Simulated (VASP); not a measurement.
SrAs2Pd2:

```xyz
5
Lattice="-2.1990 2.1990 5.1546 2.1990 -2.1990 5.1546 2.1990 2.1990 -5.1546" Properties=species:S:1:pos:R:3 pbc="T T T"
Sr    0.0000    0.0000    0.0000
As    0.0000    0.0000    6.4307
As    0.0000    0.0000    3.8784
Pd    0.0000    2.1990    2.5773
Pd    2.1990    0.0000    2.5773
```

The cell is a database's computed one.

```yaml
Program: VASP 6.6.1
Task: relaxation of cell and atoms
Functional: PBEsol
Potentials_or_basis: VASP PAW PBE potentials, release 64 (Sr_sv, As, Pd)
Cutoff: 600 eV
k_mesh: 12 × 12 × 12
Occupations: gaussian, width 0.1 eV
Spin: no spin polarisation
```

At the start: pressure -2.6 GPa; volume 19.94 Å³/atom.

How do energy, volume and symmetry change on relaxing?

Over 6 steps the energy falls by 4.5 meV/atom and the volume is 19.43 Å³/atom (-2.6 %); space group I4/mmm (No. 139, to 0.05 Å).

The path:
| step | energy change (eV) | largest force (eV/Å) | pressure (GPa) | volume (Å³) |
| --- | --- | --- | --- | --- |
| 1 | 0.0000 | 0.2185 | -2.58 | 99.70 |
| 2 | -0.0074 | 0.1950 | 2.35 | 95.14 |
| 3 | -0.0227 | 0.0020 | 0.00 | 97.15 |
| 4 | -0.0227 | 0.0026 | 0.06 | 97.10 |
| 5 | -0.0227 | 0.0024 | -0.04 | 97.19 |
| 6 | -0.0227 | 0.0008 | -0.01 | 97.16 |

Final structure:
```xyz
5
Lattice="-2.1788 2.1788 5.1165 2.1788 -2.1788 5.1165 2.1788 2.1788 -5.1165" Properties=species:S:1:pos:R:3 pbc="T T T"
Sr    2.1788    2.1788    5.1165
As    0.0000    0.0000    6.3891
As    0.0000    0.0000    3.8439
Pd    0.0000    2.1788    2.5583
Pd    2.1788    0.0000    2.5583
```

Caveat: the PAW data sets were made with another functional, which shifts forces and pressure a little.

The PBEsol cell relaxation behind this (5 atoms in its input) took 26 min (wall time) on one MPI rank of Intel Xeon 6975P-C (Granite Rapids). Command: `mpirun -np 1 vasp_std > vasp.out`. The host was shared, so the time is rough.
